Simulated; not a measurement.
# Ti2InC: properties at the relaxed cell

An exercise on one series of results from a longer session: the logs are not shown, and one member is left open.

Program: an electronic-structure code. Level of theory: DFT PBE, scalar-relativistic, plane waves, PAW. These are calculated values, not measurements.

### The system as given

The structure is hexagonal, space group P6_3/mmc (No. 194). Conventional cell: a = 3.144 Å, b = 3.144 Å, c = 14.209 Å, α = 90.00°, β = 90.00°, γ = 120.00°. Around Ti (site symmetry 3m) lie 3 C at 2.13 Å. Around In (site symmetry -6m2) lie 6 Ti at 3.04 Å and 6 In at 3.14 Å. C (site symmetry -3m) has 6 Ti at 2.13 Å as nearest neighbours.

Coordinates:

```cif
data_structure
_symmetry_space_group_name_H-M 'P6_3/mmc'
_symmetry_Int_Tables_number 194
_cell_length_a 3.1439
_cell_length_b 3.1439
_cell_length_c 14.2094
_cell_angle_alpha 90.000
_cell_angle_beta 90.000
_cell_angle_gamma 120.000
_cell_volume 121.63
loop_
_atom_site_label
_atom_site_type_symbol
_atom_site_symmetry_multiplicity
_atom_site_Wyckoff_symbol
_atom_site_fract_x
_atom_site_fract_y
_atom_site_fract_z
_atom_site_occupancy
Ti1 Ti 4 f 0.66667 0.33333 0.57805 1
In1 In 2 d 0.66667 0.33333 0.25000 1
C1 C 2 a 0.00000 0.00000 0.50000 1
```

It goes back to an entry of the Materials Project, which need not be the stable form.

It is the result of an earlier relaxation at this level (volume 15.20 Å³/atom; gap on the mesh: none (metal)).

The first run:

Input file input.yaml:

```yaml
crystal:
  lattice:
    - [3.1439345325, 0.0, 0.0]
    - [-1.5719672662, 2.722727173, 0.0]
    - [0.0, 0.0, 14.2094039393]
  atoms:
    - { symbol: Ti, position: [0.6666666667, 0.3333333333, 0.5780504523] }
    - { symbol: Ti, position: [0.6666666667, 0.3333333333, 0.9219495477] }
    - { symbol: Ti, position: [0.3333333333, 0.6666666667, 0.0780504523] }
    - { symbol: Ti, position: [0.3333333333, 0.6666666667, 0.4219495477] }
    - { symbol: In, position: [0.6666666667, 0.3333333333, 0.25] }
    - { symbol: In, position: [0.3333333333, 0.6666666667, 0.75] }
    - { symbol: C, position: [0.0, 0.0, 0.5] }
    - { symbol: C, position: [0.0, 0.0, 0.0] }
basis:
  ecutwfc: 420
kpoints:
  mp_grid: { grid: [15, 15, 4] }
hamiltonian:
  xc: pbesol
scf:
  occupations: { method: gaussian, width: 0.1 }
output:
  forces: true
  stress: true
  eigenvalues: true
relax:
  adjacent_minimum: "off"
  f_tol: 0.005
  max_steps: 50
  cell: { stress_tol: 0.05 }
```

Launch:

```console
$ dft run input.yaml --threads 2 --pin off --max-ram 5120MiB --backend cpu --events-out ev --progress --plain --runs-dir out
```

Steps of the session up to this table: Relaxing with PBEsol; The cell under PBE+D3(BJ); The cell under LDA; Relaxing with r2SCAN.

One table of the session follows, with a row left open; its other results are not shown here.

It belongs to the step «One structure, several functionals». 

```
functional  a (Å)  b (Å)   c (Å)  volume (Å³/atom)
       PBE  3.144  3.144  14.209             15.20
    PBEsol  3.108  3.108  14.029             14.67
PBE+D3(BJ)  3.107  3.107  14.009             14.64
       LDA      ?      ?       ?                 ?
    r2SCAN  3.132  3.132  14.137             15.01
```

Q: Estimate the row for LDA from the others.

As computed: a (Å): 3.081; b (Å): 3.081; c (Å): 13.877; volume (Å³/atom): 14.26. In the column «a (Å)» it is the lowest.

Wall time of the runs with 8 atoms in the input, where recorded: PBE+D3(BJ) cell relaxation, 2.6 min; PBE cell relaxation, 2.6 min; PBEsol cell relaxation, 2.9 min; LDA cell relaxation, 4.2 min; r2SCAN cell relaxation, 4.4 min. They ran on 2 threads of Intel Xeon at 2.7 GHz. The times give a sense of scale, and aren't a controlled comparison. The hosts were shared, so the times are rough. The program was a development build.
